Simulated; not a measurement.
# PtAu: equation of state with PBEsol

The system is PtAu.

```
Au Pt
1.0
     1.40965    0.81386    4.75341
    -1.40965    0.81386    4.75341
     0.00000   -1.62772    4.75341
Au Pt
1 1
Direct
  0.00000 0.00000 0.00000
  0.50000 0.50000 0.50000
```

The cell comes from a database or a generator and needn't be the stable form of this composition.

| Item | Value |
| --- | --- |
| Program | unnamed code |
| Task | equation of state |
| Functional | PBEsol |
| Potentials or basis | all-electron LAPW, scalar-relativistic |
| Basis error allowed | 0.001 eV/atom |
| k mesh | 11 × 11 × 11 |
| Occupations | fermi-dirac, width 0.05 eV |
| Spin | no spin polarisation |

```yaml
Equilibrium_volume: 15.95 Å³/atom
Bulk_modulus_at_fixed_shape_and_positions: 228 GPa
Pressure_derivative_of_the_bulk_modulus: 5.6
```

Energy against volume, from the lowest point:
| volume (Å³/atom) | energy (meV/atom) |
| --- | --- |
| 15.379 | 15.21 |
| 15.706 | 2.32 |
| 16.033 | 0.00 |
| 16.360 | 6.93 |
| 16.687 | 21.94 |
| 17.015 | 43.99 |
| 17.342 | 72.18 |

All runs of the series together: 19 min on 1 thread of Intel(R) Xeon(R) Processor @ 2.50GHz (Skylake/Cascade Lake), on a shared host.

Caveat: the cell was scaled at fixed shape and fractional positions, which overstates the stiffness of a crystal with free parameters, most of all of layers and chains. The run has no spin-orbit coupling, so splittings on Au, Pt are missing.
